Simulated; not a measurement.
## Sb: the effect of functional

Sb:

```
Sb
1.0
     3.14308    0.00000    0.00000
     0.00000    4.37631    0.00000
    -0.03917    0.00000    4.43503
Sb
2
Direct
  0.01139 0.25000 0.24117
  0.98861 0.75000 0.75883
```

This isn't the form of Sb at room conditions, which is rhombohedral.

The cell isn't the ideal one: volume scaled by 1.02.

Alike in all runs:

* Program: an electronic-structure code
* Task: single point
* Potentials or basis: all-electron LAPW, scalar-relativistic
* Cutoff: 201 eV (chosen from the basis error)
* Basis error allowed: 0.001 eV/atom
* k mesh: 9 × 6 × 6
* Occupations: fermi-dirac, width 0.05 eV
* Spin: no spin polarisation

| functional | pressure (GPa) | largest force (eV/Å) |
| --- | --- | --- |
| LDA | ? | ? |
| PBEsol | -3.2 | 0.03 |
| r2SCAN | -1.8 | 0.05 |

What does the run with functional LDA give?

Pressure -4.2 GPa; largest force 0.04 eV/Å.

Wall times with 2 atoms in the input: PBEsol single point, 29 s; LDA single point, 35 s; r2SCAN single point, 36 s. They ran on one thread of Intel Xeon at 2.7 GHz. This isn't a like-for-like benchmark. The hosts were shared with other jobs. The program was a development build.
